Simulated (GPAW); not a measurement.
Runs of GPAW 26.7.0 on CuCl4. The structure is tetragonal, space group I-42m (No. 121). The conventional cell has a = 4.865 Å, b = 4.865 Å, c = 10.469 Å, α = 90.00°, β = 90.00°, γ = 90.00°. Around Cu (site symmetry -42m) lie 4 Cl at 2.19 Å. Around Cl (site symmetry m) lie 1 Cu at 2.19 Å. The cell comes from a database or a generator and needn't be the stable form of this composition.

```csv
task,level,potentials or basis,k mesh,band path,band points,mesh quality,pressure (GPa),largest force (eV/Å)
band structure,LDA,"the program's PAW data sets (release 1.2.1) made for this functional, pw",5 × 5 × 5,"GXYSGZS1NPY1Z,XP",60,coarse,(a),0.43
single point,PBEsol,"PAW data sets generated in the run's folder for this functional, pw",8 × 8 × 8,-,-,not flagged,-2.7,0.26
band structure,r2SCAN,"GPAW PAW data sets (gpaw-data 1.2.1), pw",5 × 5 × 5,"GXYSGZS1NPY1Z,XP",60,coarse,-2.0,0.28
band structure,PBEsol,"PAW data sets generated in the run's folder for this functional, pw",5 × 5 × 5,"GXYSGZS1NPY1Z,XP",60,coarse,-2.7,0.26
```

Alike in all rows: no spin polarisation; cell as given; cutoff (eV) 600; smearing fermi-dirac 0.05 eV.

Question: Estimate the missing entries.

Answer: (a) -5.0.

Caveats: some runs use coarse meshes; with this Cu data set, volumes or pressures lay over 1.5 % or 2 GPa off other programs in two to four cells of ten; an odd number of electrons without spin polarisation forces a metal; a magnetic or distorted state may lie lower; the run has no spin polarisation; the PAW data sets were made with another functional, which shifts forces and pressure a little (some runs).

Wall time of the runs with 5 atoms in the input: PBEsol single point, 4.5 min; PBEsol band structure, 4.6 min; LDA band structure, 4.7 min; r2SCAN band structure, 11 min. They ran on one thread of Arm Neoverse V1 or Arm Neoverse V2. The times give a sense of scale, and aren't a controlled comparison. The hosts were shared with other jobs, which can slow a run.
